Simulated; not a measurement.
## HfCo: pressure against volume

HfCo, Pm-3m, a = 3.168 Å. The structure is a COD entry; whether it is the stable form wasn't checked. The program: r2SCAN, PAW, 500 eV, Γ-centred 14×14×14 mesh on 2 atoms, Gaussian smearing 0.10 eV; collinear spin, largest moment 1.4 μB. Symmetry fixes shape and atoms, so the cell is only scaled; pressure is positive in compression.

| V (Å³/atom) | P (GPa) |
| --- | --- |
| 13.994 | 25.14 |
| 14.471 | 17.30 |
| 14.948 | ? |
| 15.425 | 4.85 |
| 15.903 | 0.00 |
| 16.380 | -4.16 |
| 16.857 | -7.76 |
| 17.493 | -11.81 |

Task: Take V0 = 15.903 Å³/atom, fit the third-order Birch–Murnaghan form to the other rows, and predict the missing pressure.

Result: With the Eulerian strain f = ½[(V0/V)^(2/3) − 1] and y = P/[3f(1 + 2f)^(5/2)], the form is the line y = B0 + 1.5 B0 (B0′ − 4) f. Rows (f, y): 0.04450, 152.2; 0.03246, 151.8; 0.01028, 149.5; -0.00975, 149.4; -0.01905, 149.6; -0.03078, 149.9. Means f = 0.004610, y = 150.40; Σ(Δf)² = 0.004417, ΣΔfΔy = 0.1567; the slope is their ratio. y = 150.2 + 35.47 f GPa, so B0 = 150.2 GPa and B0′ = 4 + 2 × (35.47)/(3 × 150.2) = 4.16. At V = 14.948, f = 0.02108, y = 150.95 and P = 10.58 GPa. The run gave 10.57 GPa, so the fit is 0.01 GPa too high, within the rms miss on the fitted rows (0.05 GPa). Note that the largest moment runs from 1.25 to 1.57 μB along the series.

The largest moment runs from 1.25 to 1.57 μB along the series, so B0 and B0′ hold the change of the moment too.

The state reached may not be the lowest one. Spin–orbit coupling is left out, which can shift energies with elements as heavy as these.

Wall-clock times with 2 atoms in the input, where recorded: r2SCAN single point (7 runs), 47 to 56 s each; r2SCAN cell relaxation, 2.6 min. They ran on one thread of Arm Neoverse V1. Launch command: `dft run input.yaml --threads 1 --pin off --max-ram 2560MiB --backend cpu --events-out ev --progress --plain --runs-dir out`. This isn't a like-for-like benchmark. The hosts were shared, so the times are rough. The program was a development build.
